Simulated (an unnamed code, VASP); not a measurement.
# BP in VASP and in the unnamed code

INCAR

```
SYSTEM = BP
ALGO = Fast
EDIFF = 1E-6
ENCUT = 520
GGA = PE
ISIF = 2
ISMEAR = 0
LASPH = .True.
LCHARG = .True.
LELF = .True.
LREAL = .False.
LVHAR = .True.
LWAVE = .False.
NBANDS = 16
NELM = 100
PREC = Accurate
SIGMA = 0.05
```

File KPOINTS:

```
k-points
0
Gamma
  12 12 6
  0 0 0
```

POSCAR

```
BP
1.0
    3.0886147940      0.0000000000      0.0000000000
   -1.5443073970      2.6748188741      0.0000000000
    0.0000000000      0.0000000000      5.6371141862
B P
2 2
Direct
    0.6666666667      0.3333333333      0.5004073400
    0.3333333333      0.6666666667      0.0004073400
    0.6666666667      0.3333333333      0.8745926600
    0.3333333333      0.6666666667      0.3745926600
```

Input for the unnamed code:

```yaml
crystal:
  lattice:
    - [3.088614794, 0.0, 0.0]
    - [-1.544307397, 2.6748188741, 0.0]
    - [0.0, 0.0, 5.6371141862]
  atoms:
    - { symbol: B, position: [0.6666666667, 0.3333333333, 0.50040734] }
    - { symbol: B, position: [0.3333333333, 0.6666666667, 0.00040734] }
    - { symbol: P, position: [0.6666666667, 0.3333333333, 0.87459266] }
    - { symbol: P, position: [0.3333333333, 0.6666666667, 0.37459266] }
basis:
  ecutwfc: 420
kpoints:
  mp_grid: { grid: [12, 12, 6] }
hamiltonian:
  xc: pbe
scf:
  occupations: { method: gaussian, width: 0.05 }
output:
  forces: true
  stress: true
  eigenvalues: true
```

Alike in both runs: task single point; functional PBE; k mesh 12 × 12 × 6; occupations gaussian, width 0.05 eV; no spin polarisation.

|  | VASP | unnamed code |
| --- | --- | --- |
| version | VASP 6.6.1 | unnamed code |
| potentials or method | VASP PAW PBE potentials, release 64 (B, P) | scalar-relativistic, plane waves, PAW |
| plane-wave cutoff (eV) | 520 | 420 |
| valence electrons in the cell | 16 | 16 |

|  | VASP | unnamed code | unnamed code less VASP |
| --- | --- | --- | --- |
| gap on the k mesh at the Fermi level (eV) | 0.91 | 0.92 | +0.011 |
| least direct gap on the mesh (eV) | 1.25 | 1.26 | +0.008 |
| pressure (GPa) | 3.4 | 3.7 | +0.23 |
| largest component of the traceless stress (GPa) | 26.53 | 26.49 | -0.035 |
| rms of the force components (eV/Å) | 0.237 | 0.242 | +0.0051 |

Atom by atom the forces differ by 0.005 eV/Å (rms over components). With one functional, cell and mesh, what is left measures potentials, basis and numerics.

A k mesh can miss the band edges.
